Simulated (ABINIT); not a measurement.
MgBr2:

```
Br Mg
1.0
     3.81000    0.00000    0.00000
    -1.90500    3.29956    0.00000
     0.00000    0.00000    6.26000
Br Mg
2 1
Direct
  0.66667 0.33333 0.75000
  0.33333 0.66667 0.25000
  0.00000 0.00000 0.00000
```

Base run:

```yaml
Program: ABINIT 10.8.3 (patched build)
Functional: TB-mBJ
Potentials_or_basis: JTH PAW LDA v2.0
Cutoff: 626 eV
k_mesh: 8 × 8 × 5
Occupations: fermi-dirac, width 0.05 eV
Spin: no spin polarisation
```

Its results: band gap on the k mesh 6.21 eV, direct.

**Question.** The run is repeated on the same cell with these changes: functional from TB-mBJ to LDA; cutoff from 626 eV to 517 eV; fine-grid cutoff from 1224.51 eV to 1034.03 eV. What comes out?

**Answer.** Band gap on the k mesh 3.93 eV, direct.

Caveats: the constant c of TB-mBJ comes from the pseudo density here, which moves gaps by up to 0.3 eV between sets of potentials (some runs).

Wall time of the runs with 3 atoms in the input: LDA band structure, 13 s; TB-mBJ band structure, 1.9 min. They ran on 4 MPI ranks of Intel Xeon 6975P-C (Granite Rapids). This isn't a like-for-like benchmark. The hosts were shared with other jobs, which can slow a run.
